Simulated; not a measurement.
**ScCuS₂, a database entry at a rescaled volume**

```yaml
crystal:
  lattice:
    - [1.86688, 3.23353, 0.00000]
    - [-1.86688, 3.23353, 0.00000]
    - [0.00000, 0.00000, 6.09875]
  atoms:
    - { symbol: S, position: [0.33330, 0.33340, 0.77600] }
    - { symbol: S, position: [0.66670, 0.66660, 0.25420] }
    - { symbol: Cu, position: [0.33330, 0.33340, 0.41260] }
    - { symbol: Sc, position: [0.00000, 0.00000, 0.00000] }
```

The numbers come from plane-wave PAW DFT: r2SCAN, spin-orbit coupling, 500 eV, 8×8×4 Γ-centred k points, fermi-dirac occupations (width 0.1 eV). Nothing was relaxed.

The state carries no moments; the state need not be the lowest.

(1) Give the Bader charges.

(2) What is the character of the valence top and the conduction bottom?

(3) Metal or insulator? Give the gap.

(4) Is the cell too large or too small?

Origin: a database entry at a rescaled volume.

## Answers

(1) Bader charges in e: Sc +1.85, Cu +0.56, S -1.22 to -1.19. In the mean Sc gives up most and S takes most.

(2) Within 0.7 eV of the edges, the states project mainly on Cu d (51 %) and S p (40 %) below the gap and on Sc d (80 %) above it.

(3) The gap is 1.10 eV, indirect (the least direct gap found is 1.78 eV).

(4) The pressure is -1.2 GPa (compression positive), so with the atoms held at these fractions the cell would first shrink.

Time and hardware: the run behind this (4 atoms in its input) needed 5.2 min (wall time) on 2 threads (processor not recorded). The program was a development build.
